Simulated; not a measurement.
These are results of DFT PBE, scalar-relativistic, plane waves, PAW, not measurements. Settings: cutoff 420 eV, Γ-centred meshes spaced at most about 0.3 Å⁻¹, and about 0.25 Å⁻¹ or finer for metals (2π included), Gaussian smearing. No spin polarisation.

All energies are static (0 K, no zero-point motion).

Question: Which of these relaxed structures of CaBi2 is the lowest in energy?
A.

Space group F-43m (No. 216). a = 7.703 Å, b = 7.703 Å, c = 7.703 Å, α = 90.00°, β = 90.00°, γ = 90.00°
| atom | site | symmetry | x | y | z |
| --- | --- | --- | --- | --- | --- |
| Ca | 4d | -43m | 0.2500 | 0.2500 | 0.7500 |
| Bi | 4b | -43m | 0.5000 | 0.0000 | 0.0000 |
| Bi | 4c | -43m | 0.2500 | 0.2500 | 0.2500 |

B.

Space group P6_422 (No. 181). a = 6.134 Å, b = 6.134 Å, c = 8.605 Å, α = 90.00°, β = 90.00°, γ = 120.00°
```tsv
atom	site	symmetry	x	y	z
Ca	3c	222	0.5000	0.0000	0.0000
Bi	6i	..2	0.1689	0.3378	0.0000
```

C.

Space group Cmcm (No. 63). a = 4.808 Å, b = 17.234 Å, c = 4.569 Å, α = 90.00°, β = 90.00°, γ = 90.00°
```tsv
atom	site	symmetry	x	y	z
Ca	4c	m2m	0.0000	0.0988	0.7500
Bi	4c	m2m	0.0000	0.4346	0.7500
Bi	4c	m2m	0.5000	0.2425	0.7500
```

D.

Space group I4/mmm (No. 139). a = 5.864 Å, b = 5.864 Å, c = 6.394 Å, α = 90.00°, β = 90.00°, γ = 90.00°
| atom | site | symmetry | x | y | z |
| --- | --- | --- | --- | --- | --- |
| Ca | 2a | 4/mmm | 0.0000 | 0.0000 | 0.0000 |
| Bi | 4d | -4m2 | 0.0000 | 0.5000 | 0.2500 |

Answer: C. The next of these, B, lies 86 meV/atom higher. Counting all near atoms (those within 1.25 times the shortest distance at each site; a plus sign parts nearer from farther groups; a slash parts the counts of unlike sites): C has Ca 10+2, Bi 6+4/12; B has Ca 10+4, Bi 10+2; D has Ca 8, Bi 6; A has Ca 4+6, Bi 8/4+6. Origin: A, B and D, invented; C, reached from a Materials Project cell.

The k mesh leaves some 4 meV/atom of noise in the energy of each metallic cell. These runs have no spin–orbit coupling, which can matter for Bi. Cells relaxed within their symmetry can be saddle points. Some structure types and database cells were kept out of the candidates from the start, so a known form may be missing.
